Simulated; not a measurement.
**ScRu: energies, forces and stress near the listed structure**

A set of self-consistent runs on ScRu under distortions that keep the symmetry, other functionals, to map its energy surface near the listed cell.

Program: an electronic-structure code. Level of theory: DFT PBE, scalar-relativistic, plane waves, PAW. These are calculated values, not measurements.

1 further run of the same task is left out (set aside as unsound or not needed).

### 1 The structure to begin with

The structure is cubic, space group Pm-3m (No. 221). The conventional cell has a = 3.203 Å, b = 3.203 Å, c = 3.203 Å, α = 90.00°, β = 90.00°, γ = 90.00°. Sc (site symmetry m-3m) has 8 Ru at 2.77 Å as nearest neighbours. Around Ru (site symmetry m-3m) lie 8 Sc at 2.77 Å.

As a file:

```cif
data_structure
_symmetry_space_group_name_H-M 'Pm-3m'
_symmetry_Int_Tables_number 221
_cell_length_a 3.2030
_cell_length_b 3.2030
_cell_length_c 3.2030
_cell_angle_alpha 90.000
_cell_angle_beta 90.000
_cell_angle_gamma 90.000
_cell_volume 32.86
loop_
_atom_site_label
_atom_site_type_symbol
_atom_site_symmetry_multiplicity
_atom_site_Wyckoff_symbol
_atom_site_fract_x
_atom_site_fract_y
_atom_site_fract_z
_atom_site_occupancy
Sc1 Sc 1 b 0.50000 0.50000 0.50000 1
Ru1 Ru 1 a 0.00000 0.00000 0.00000 1
```

The structure comes from the Crystallography Open Database.

### 2 Another functional, on a distorted cell: PBEsol

What differs from the listed cell: strain xx, yy, zz, yz, xz, xy = +0.1, +0.1, +0.1, +0.0, +0.0, +0.0 %.

Input file input.yaml:

```yaml
crystal:
  lattice:
    - [3.20767638, 0.0, 0.0]
    - [0.0, 3.20767638, 0.0]
    - [0.0, 0.0, 3.20767638]
  atoms:
    - { symbol: Sc, position: [0.5, 0.5, 0.5] }
    - { symbol: Ru, position: [0.0, 0.0, 0.0] }
basis:
  ecutwfc: 420
kpoints:
  mp_grid: { grid: [14, 14, 14] }
hamiltonian:
  xc: pbesol
scf:
  occupations: { method: gaussian, width: 0.1 }
output:
  forces: true
  stress: true
  eigenvalues: true
  populations: true
```

Run with:

```console
$ dft run input.yaml --threads 1 --pin off --max-ram 1331MiB --backend cpu --events-out ev --progress --plain --runs-dir out
```

The log of the run, cut to the lines that bear on the results:

```text
Warning: RAYON_NUM_THREADS=1 ignored (pool sized by the plan → 1); use --threads N
[...]
Pseudopotentials: kind: paw
Pseudopotential: Sc, paw, valence charge 11, recommended cutoff 420 eV (normal), Sc.paw
Pseudopotential: Ru, paw, valence charge 16, recommended cutoff 420 eV (normal), Ru.paw
Functional definition: PBEsol
[...]
Crystal: 2 atoms, lattice volume = 33.004 Å³
Basis set: ecut = 420 eV, 619 PW (Γ), exchange–correlation on 48×48×48 points (8 copies of the dense FFT grid, shifted against one another)
Bands: 18, of which v1, the nominal top of the filled ones, is band 14 counted from 1 (13 counted from 0)
Symmetry: 48 space group operations
Space group: Pm-3m (ITA 221), of the structure as read, at distance tolerance 3.2e-5 Å
k-points: 120 of 2744
[...]
SCF iter   1: F=—  HF=-7928.848434 eV  |F-HF|=—  |Δ(HF+E_count)|=         —  Δρ=8.01e-3  dr2=2.79e-2  ethr=1.77e-3  ⟨swp⟩=4.7  Hψ=8833  notcnv=0
[...]
SCF iter   6: F=-7928.844396 eV  HF=-7928.844396 eV  |F-HF|=1.79e-9  |Δ(HF+E_count)|=   1.09e-8  Δρ=2.91e-6  dr2=2.03e-9  ethr=3.70e-10  ⟨swp⟩=3.6  Hψ=6222  notcnv=0
[...]
SCF converged after 6 iterations
Free energy (F): -7928.844396 eV
[...]
E sigma→0 (E₀):  -7928.839338 eV
Entropy (-TS):   -0.010116 eV (-5.058 meV/atom)
Fermi energy:    15.950461 eV
[...]
--- Forces (eV/Å), atoms counted from 1 ---
  atom   1  Sc     0.00000000    -0.00000000    -0.00000000
  atom   2  Ru    -0.00000000    -0.00000000     0.00000000
[...]
--- Stress (GPa, compression-positive) ---
       -5.559091      -0.000000       0.000000
       -0.000000      -5.559091       0.000000
        0.000000       0.000000      -5.559091
  P = ⅓ Tr σ = -5.5591 GPa (-55.591 kbar)
--- Band table (eV; the first three rows and the last of 120) ---
  k-point 0: bands = ["-55.4921", "-32.1364", "-25.5045", "-25.5045", "-25.5045", "-10.7642", "-10.7642", "-10.7642", "10.1430", "12.5589", "12.5589", "15.6373", "15.6373", "15.6373", "19.0939", "19.0939", "21.1525", "21.1525"]
[...]
--- Löwdin populations: 2 sites ---
  site symbol       q [e]
     0     Sc     10.5530
     1     Ru     16.3194
  spilling = 0.004726 (of n_electrons = 27.000000)
```

Wall time 4.7 s (1 thread of an Arm CPU, shared host); peak memory 0.34 GiB.

Site by site:

```csv
atom,Löwdin electrons
Sc1,10.55
Ru2,16.32
```

### 3 A change within the space group

Against the listed cell: strain xx, yy, zz, yz, xz, xy = +1.0, +1.0, +1.0, +0.0, +0.0, +0.0 %.

Input file input.yaml:

```yaml
crystal:
  lattice:
    - [3.23579872, 0.0, 0.0]
    - [0.0, 3.23579872, 0.0]
    - [0.0, 0.0, 3.23579872]
  atoms:
    - { symbol: Sc, position: [0.5, 0.5, 0.5] }
    - { symbol: Ru, position: [0.0, 0.0, 0.0] }
basis:
  ecutwfc: 420
kpoints:
  mp_grid: { grid: [14, 14, 14] }
hamiltonian:
  xc: pbe
scf:
  occupations: { method: gaussian, width: 0.1 }
output:
  forces: true
  stress: true
  eigenvalues: true
```

Run with:

```console
$ dft run input.yaml --threads 1 --pin off --max-ram 1331MiB --backend cpu --events-out ev --progress --plain --runs-dir out
```

The log of the run, cut to the lines that bear on the results:

```text
Warning: RAYON_NUM_THREADS=1 ignored (pool sized by the plan → 1); use --threads N
[...]
[... 3 set-up lines as earlier in the session ...]
Functional definition: PBE
[...]
Crystal: 2 atoms, lattice volume = 33.880 Å³
Basis set: ecut = 420 eV, 691 PW (Γ), exchange–correlation on 48×48×48 points (8 copies of the dense FFT grid, shifted against one another)
Bands: 18, of which v1, the nominal top of the filled ones, is band 14 counted from 1 (13 counted from 0)
[... 2 set-up lines as earlier in the session ...]
k-points: 120 of 2744
[...]
SCF iter   1: F=—  HF=-8015.513581 eV  |F-HF|=—  |Δ(HF+E_count)|=         —  Δρ=2.63e-3  dr2=1.45e-3  ethr=1.77e-3  ⟨swp⟩=4.6  Hψ=8749  notcnv=0
[...]
SCF iter   6: F=-8015.513699 eV  HF=-8015.513699 eV  |F-HF|=5.28e-8  |Δ(HF+E_count)|=   1.12e-7  Δρ=1.29e-5  dr2=5.87e-8  ethr=3.70e-10  ⟨swp⟩=3.3  Hψ=7403  notcnv=0
[...]
SCF converged after 6 iterations
Free energy (F): -8015.513699 eV
[...]
E sigma→0 (E₀):  -8015.508659 eV
Entropy (-TS):   -0.010080 eV (-5.040 meV/atom)
Fermi energy:    15.605623 eV
[...]
--- Forces (eV/Å), atoms counted from 1 ---
  atom   1  Sc     0.00000000    -0.00000000    -0.00000000
  atom   2  Ru    -0.00000000    -0.00000000     0.00000000
[...]
--- Stress (GPa, compression-positive) ---
       -3.172550      -0.000000       0.000000
       -0.000000      -3.172550       0.000000
        0.000000       0.000000      -3.172550
  P = ⅓ Tr σ = -3.1726 GPa (-31.726 kbar)
--- Band table (eV; the first three rows and the last of 120) ---
  k-point 0: bands = ["-55.8882", "-32.8207", "-25.8828", "-25.8828", "-25.8828", "-11.3561", "-11.3561", "-11.3561", "9.8953", "12.3700", "12.3700", "15.2992", "15.2992", "15.2992", "18.6679", "18.6679", "20.6170", "20.6170"]
[...]
```

Run time: 3.8 s. Hardware: 1 thread of an Arm CPU, shared host; peak memory 0.35 GiB.

### 4 A change within the space group

The change: strain xx, yy, zz, yz, xz, xy = +2.3, +2.3, +2.3, +0.0, +0.0, +0.0 %.

input.yaml: that of step 3 with these lines changed.

```diff
@@ -2,5 +2,5 @@
   lattice:
-    - [3.23579872, 0.0, 0.0]
-    - [0.0, 3.23579872, 0.0]
-    - [0.0, 0.0, 3.23579872]
+    - [3.2760284, 0.0, 0.0]
+    - [0.0, 3.2760284, 0.0]
+    - [0.0, 0.0, 3.2760284]
   atoms:
```

Run with:

```console
$ dft run input.yaml --threads 1 --pin off --max-ram 1331MiB --backend cpu --events-out ev --progress --plain --runs-dir out
```

The log of the run, cut to the lines that bear on the results:

```text
Warning: RAYON_NUM_THREADS=1 ignored (pool sized by the plan → 1); use --threads N
[...]
[... 4 set-up lines as earlier in the session ...]
[...]
Crystal: 2 atoms, lattice volume = 35.160 Å³
Basis set: ecut = 420 eV, 691 PW (Γ), exchange–correlation on 48×48×48 points (8 copies of the dense FFT grid, shifted against one another)
Bands: 18, of which v1, the nominal top of the filled ones, is band 14 counted from 1 (13 counted from 0)
[... 1 set-up line as earlier in the session ...]
Space group: Pm-3m (ITA 221), of the structure as read, at distance tolerance 3.3e-5 Å
k-points: 120 of 2744
[...]
SCF iter   1: F=—  HF=-8015.470159 eV  |F-HF|=—  |Δ(HF+E_count)|=         —  Δρ=2.76e-3  dr2=1.37e-3  ethr=1.77e-3  ⟨swp⟩=4.5  Hψ=8726  notcnv=0
[...]
SCF iter   7: F=-8015.470210 eV  HF=-8015.470210 eV  |F-HF|=1.68e-9  |Δ(HF+E_count)|=   2.62e-8  Δρ=3.45e-6  dr2=2.04e-9  ethr=3.70e-10  ⟨swp⟩=3.7  Hψ=6206  notcnv=0
[...]
SCF converged after 7 iterations
Free energy (F): -8015.470210 eV
[...]
E sigma→0 (E₀):  -8015.464794 eV
Entropy (-TS):   -0.010833 eV (-5.417 meV/atom)
Fermi energy:    14.922097 eV
[...]
--- Forces (eV/Å), atoms counted from 1 ---
  atom   1  Sc     0.00000000    -0.00000000    -0.00000000
  atom   2  Ru    -0.00000000     0.00000000     0.00000000
[...]
--- Stress (GPa, compression-positive) ---
       -7.573749      -0.000000       0.000000
       -0.000000      -7.573749       0.000000
        0.000000       0.000000      -7.573749
  P = ⅓ Tr σ = -7.5737 GPa (-75.737 kbar)
--- Band table (eV; the first three rows and the last of 120) ---
  k-point 0: bands = ["-56.5618", "-33.6275", "-26.5537", "-26.5537", "-26.5537", "-12.1649", "-12.1649", "-12.1649", "9.3032", "11.8684", "11.8684", "14.6403", "14.6403", "14.6403", "17.8831", "17.8831", "19.7370", "19.7370"]
[...]
```

Run time: 4.5 s. Hardware: 1 thread of an Arm CPU, shared host; peak memory 0.35 GiB.

### 5 Variant: chi_scale 0.1

input.yaml: that of step 4 with these lines changed.

```diff
@@ -16,5 +16,6 @@
   occupations: { method: gaussian, width: 0.1 }
+  initial_density: { chi_scale: 0.1 }
 output:
   forces: true
+  eigenvalues: true
   stress: true
-  eigenvalues: true
```

Run with:

```console
$ dft run input.yaml --threads 1 --pin off --max-ram 1331MiB --backend cpu --events-out ev --progress --plain --runs-dir out
```

The log of the run, cut to the lines that bear on the results:

```text
Warning: RAYON_NUM_THREADS=1 ignored (pool sized by the plan → 1); use --threads N
[...]
[... 4 set-up lines as earlier in the session ...]
[...]
Crystal: 2 atoms, lattice volume = 35.160 Å³
Basis set: ecut = 420 eV, 691 PW (Γ), exchange–correlation on 48×48×48 points (8 copies of the dense FFT grid, shifted against one another)
Bands: 18, of which v1, the nominal top of the filled ones, is band 14 counted from 1 (13 counted from 0)
[... 2 set-up lines as earlier in the session ...]
k-points: 120 of 2744
[...]
SCF iter   1: F=—  HF=-8020.136766 eV  |F-HF|=—  |Δ(HF+E_count)|=         —  Δρ=2.81e-1  dr2=5.05e1  ethr=3.10e-3  ⟨swp⟩=4.3  Hψ=8456  notcnv=0
[...]
SCF iter   8: F=-8015.470210 eV  HF=-8015.470211 eV  |F-HF|=2.56e-8  |Δ(HF+E_count)|=   2.02e-7  Δρ=6.73e-6  dr2=2.76e-8  ethr=3.70e-10  ⟨swp⟩=4.0  Hψ=8595  notcnv=0
[...]
SCF converged after 8 iterations
Free energy (F): -8015.470210 eV
[...]
E sigma→0 (E₀):  -8015.464794 eV
Entropy (-TS):   -0.010832 eV (-5.416 meV/atom)
Fermi energy:    14.922110 eV
[...]
--- Forces (eV/Å), atoms counted from 1 ---
  atom   1  Sc     0.00000000    -0.00000000    -0.00000000
  atom   2  Ru     0.00000000     0.00000000    -0.00000000
[...]
--- Stress (GPa, compression-positive) ---
       -7.573457      -0.000000       0.000000
       -0.000000      -7.573457       0.000000
        0.000000       0.000000      -7.573457
  P = ⅓ Tr σ = -7.5735 GPa (-75.735 kbar)
--- Band table (eV; the first three rows and the last of 120) ---
  k-point 0: bands = ["-56.5617", "-33.6273", "-26.5537", "-26.5537", "-26.5537", "-12.1647", "-12.1647", "-12.1647", "9.3032", "11.8684", "11.8684", "14.6403", "14.6403", "14.6403", "17.8832", "17.8832", "19.7371", "19.7371"]
[...]
```

Run time: 4.9 s. Hardware: 1 thread of an Arm CPU, shared host; peak memory 0.33 GiB.

```csv
run,ending,energy change,pressure (GPa),gap (eV),force (eV/Å),cycles,time
step 4,converged,0,-7.6,0.00,0.00,7,4.5 s
variant,converged,0.0 meV/atom,-7.6,0.00,0.00,8,4.9 s
```

With the changed start the energy agrees within 0.5 meV/atom. Cost: 8 SCF cycles against 7.

### 6 A change within the space group

The change: strain xx, yy, zz, yz, xz, xy = +1.1, +1.1, +1.1, +0.0, +0.0, +0.0 %.

input.yaml: that of step 4 with these lines changed.

```diff
@@ -2,5 +2,5 @@
   lattice:
-    - [3.2760284, 0.0, 0.0]
-    - [0.0, 3.2760284, 0.0]
-    - [0.0, 0.0, 3.2760284]
+    - [3.23884157, 0.0, 0.0]
+    - [0.0, 3.23884157, 0.0]
+    - [0.0, 0.0, 3.23884157]
   atoms:
```

Run with:

```console
$ dft run input.yaml --threads 1 --pin off --max-ram 1331MiB --backend cpu --events-out ev --progress --plain --runs-dir out
```

The log of the run, cut to the lines that bear on the results:

```text
Warning: RAYON_NUM_THREADS=1 ignored (pool sized by the plan → 1); use --threads N
[...]
[... 4 set-up lines as earlier in the session ...]
[...]
Crystal: 2 atoms, lattice volume = 33.976 Å³
Basis set: ecut = 420 eV, 691 PW (Γ), exchange–correlation on 48×48×48 points (8 copies of the dense FFT grid, shifted against one another)
Bands: 18, of which v1, the nominal top of the filled ones, is band 14 counted from 1 (13 counted from 0)
[... 2 set-up lines as earlier in the session ...]
k-points: 120 of 2744
[...]
SCF iter   1: F=—  HF=-8015.511612 eV  |F-HF|=—  |Δ(HF+E_count)|=         —  Δρ=2.64e-3  dr2=1.44e-3  ethr=1.77e-3  ⟨swp⟩=4.6  Hψ=8780  notcnv=0
[...]
SCF iter   6: F=-8015.511701 eV  HF=-8015.511701 eV  |F-HF|=5.51e-8  |Δ(HF+E_count)|=   1.13e-7  Δρ=1.31e-5  dr2=6.13e-8  ethr=3.70e-10  ⟨swp⟩=3.3  Hψ=7374  notcnv=0
[...]
SCF converged after 6 iterations
Free energy (F): -8015.511701 eV
[...]
E sigma→0 (E₀):  -8015.506633 eV
Entropy (-TS):   -0.010136 eV (-5.068 meV/atom)
Fermi energy:    15.552714 eV
[...]
--- Forces (eV/Å), atoms counted from 1 ---
  atom   1  Sc     0.00000000    -0.00000000    -0.00000000
  atom   2  Ru    -0.00000000     0.00000000     0.00000000
[...]
--- Stress (GPa, compression-positive) ---
       -3.533078      -0.000000       0.000000
       -0.000000      -3.533078       0.000000
        0.000000       0.000000      -3.533078
  P = ⅓ Tr σ = -3.5331 GPa (-35.331 kbar)
--- Band table (eV; the first three rows and the last of 120) ---
  k-point 0: bands = ["-55.9403", "-32.8828", "-25.9346", "-25.9346", "-25.9346", "-11.4184", "-11.4184", "-11.4184", "9.8492", "12.3313", "12.3313", "15.2483", "15.2483", "15.2483", "18.6074", "18.6074", "20.5491", "20.5491"]
[...]
```

Run time: 3.9 s. Hardware: 1 thread of an Arm CPU, shared host; peak memory 0.35 GiB.

### 7 Variant: xc_grid 2, mp_grid.grid [21, 21, 21], spin_polarized true

input.yaml: that of step 6 with these lines changed.

```diff
@@ -10,4 +10,5 @@
   ecutwfc: 420
+  xc_grid: 2
 kpoints:
-  mp_grid: { grid: [14, 14, 14] }
+  mp_grid: { grid: [21, 21, 21] }
 hamiltonian:
@@ -18,3 +19,5 @@
   forces: true
+  eigenvalues: true
   stress: true
-  eigenvalues: true
+magnetization:
+  spin_polarized: true
```

Run with:

```console
$ dft run input.yaml --threads 1 --pin off --max-ram 1331MiB --backend cpu --events-out ev --progress --plain --runs-dir out
```

The log of the run, cut to the lines that bear on the results:

```text
Warning: RAYON_NUM_THREADS=1 ignored (pool sized by the plan → 1); use --threads N
band count auto-derived: 20 (N_el = 27.0; filled up to band 14; 18 by the electrons, moments and atoms)
[...]
[... 4 set-up lines as earlier in the session ...]
[...]
Crystal: 2 atoms, lattice volume = 33.976 Å³
Basis set: ecut = 420 eV, 691 PW (Γ), exchange–correlation on 48×48×48 points (8 copies of the dense FFT grid, shifted against one another)
Bands: 20, of which v1, the nominal top of the filled ones, is band 14 counted from 1 (13 counted from 0)
[... 2 set-up lines as earlier in the session ...]
k-points: 286 of 9261
[...]
SCF converged after 13 iterations
Magnetization: 0.0000 μB (13.5000 up, 13.5000 down)
Absolute magnetization: 0.0000 μB (∫|ρ↑−ρ↓|)
Spin contamination: 0.0000 ħ² per cell (⟨S²⟩ above its minimum at these occupations)
Per-site moments (μB) at R_I (Å): [(0.0, 1.1570291198618936), (0.0, 1.1570291198618936)]
Free energy (F): -8015.510920 eV
[...]
E sigma→0 (E₀):  -8015.505256 eV
Entropy (-TS):   -0.011328 eV (-5.664 meV/atom)
Fermi energy:    15.549799 eV
[...]
--- Forces (eV/Å), atoms counted from 1 ---
  atom   1  Sc     0.00000000    -0.00000000     0.00000000
  atom   2  Ru    -0.00000000     0.00000000     0.00000000
[...]
--- Stress (GPa, compression-positive) ---
       -3.517510      -0.000000       0.000000
       -0.000000      -3.517510       0.000000
        0.000000       0.000000      -3.517510
  P = ⅓ Tr σ = -3.5175 GPa (-35.175 kbar)
--- Band table (eV; the first three rows and the last of 572) ---
[... band rows left out ...]
[...]
```

It took 26 s on 1 thread of an Arm CPU, shared host; peak memory 0.55 GiB.

```csv
run,ending,energy change,pressure (GPa),gap (eV),force (eV/Å),cycles,time
step 6,converged,0,-3.5,0.00,0.00,6,3.9 s
variant,converged,+0.4 meV/atom,-3.5,0.00,0.00,13,26 s
```


### 8 Functional and cell changed: r2SCAN

What differs from the listed cell: strain xx, yy, zz, yz, xz, xy = +0.4, +0.4, +0.4, +0.0, +0.0, +0.0 %.

Input file input.yaml:

```yaml
crystal:
  lattice:
    - [3.21725335, 0.0, 0.0]
    - [0.0, 3.21725335, 0.0]
    - [0.0, 0.0, 3.21725335]
  atoms:
    - { symbol: Sc, position: [0.5, 0.5, 0.5] }
    - { symbol: Ru, position: [0.0, 0.0, 0.0] }
basis:
  ecutwfc: 500
kpoints:
  mp_grid: { grid: [14, 14, 14] }
hamiltonian:
  xc: r2scan
scf:
  occupations: { method: gaussian, width: 0.1 }
output:
  forces: true
  stress: true
  eigenvalues: true
  populations: true
```

Run with:

```console
$ dft run input.yaml --threads 1 --pin off --max-ram 1331MiB --backend cpu --events-out ev --progress --plain --runs-dir out
```

The log of the run, cut to the lines that bear on the results:

```text
Warning: RAYON_NUM_THREADS=1 ignored (pool sized by the plan → 1); use --threads N
[...]
[... 1 set-up line as earlier in the session ...]
Pseudopotential: Sc, paw, valence charge 11, recommended cutoff 500 eV (meta_gga), Sc.paw
Pseudopotential: Ru, paw, valence charge 16, recommended cutoff 500 eV (meta_gga), Ru.paw
Functional definition: r2SCAN
[...]
Crystal: 2 atoms, lattice volume = 33.301 Å³
Basis set: ecut = 500 eV, 847 PW (Γ), exchange–correlation on 96×96×96 points (64 copies of the dense FFT grid, shifted against one another)
Bands: 18, of which v1, the nominal top of the filled ones, is band 14 counted from 1 (13 counted from 0)
[... 2 set-up lines as earlier in the session ...]
k-points: 120 of 2744
[...]
SCF converged after 7 iterations
Free energy (F): -8032.431545 eV
[...]
E sigma→0 (E₀):  -8032.427644 eV
Entropy (-TS):   -0.007803 eV (-3.902 meV/atom)
Fermi energy:    15.863752 eV
[...]
--- Forces (eV/Å), atoms counted from 1 ---
  atom   1  Sc     0.00000000     0.00000000    -0.00000000
  atom   2  Ru    -0.00000000     0.00000000     0.00000000
[...]
--- Stress (GPa, compression-positive) ---
       -3.209454      -0.000000       0.000000
       -0.000000      -3.209454       0.000000
        0.000000       0.000000      -3.209454
  P = ⅓ Tr σ = -3.2095 GPa (-32.095 kbar)
--- Band table (eV; the first three rows and the last of 120) ---
  k-point 0: bands = ["-57.6830", "-34.6211", "-26.9066", "-26.9066", "-26.9066", "-12.1650", "-12.1650", "-12.1650", "9.8184", "12.4647", "12.4647", "15.5094", "15.5094", "15.5094", "19.2761", "19.2761", "21.2493", "21.2493"]
[...]
--- Löwdin populations: 2 sites ---
  site symbol       q [e]
     0     Sc     10.4852
     1     Ru     16.3805
  spilling = 0.004974 (of n_electrons = 27.000000)
```

Wall time 12 s (1 thread of an Arm CPU, shared host); peak memory 0.41 GiB.

Per atom:

```csv
atom,Löwdin electrons
Sc1,10.49
Ru2,16.38
```

### 9 Summary of results

| step | case | energy (meV/atom) | pressure (GPa) | largest force (eV/Å) | gap on the mesh (eV) |
| --- | --- | --- | --- | --- | --- |
| 2 | another functional, on a distorted cell: PBEsol | n/a | -5.6 | 0.00 | 0.00 |
| 3 | a change within the space group | +0.0 | -3.2 | 0.00 | 0.00 |
| 4 | a change within the space group | +21.9 | -7.6 | 0.00 | 0.00 |
| 6 | a change within the space group | +1.0 | -3.5 | 0.00 | 0.00 |
| 8 | functional and cell changed: r2SCAN | n/a | -3.2 | 0.00 | 0.00 |

Energies are counted from step 3, with the smearing taken to zero. Other atoms or functionals have another zero of energy (n/a). A gap of 0.00 means none on the mesh at this level.

What this shows: The distorted cells of the listed formula and level show no gap on the mesh.
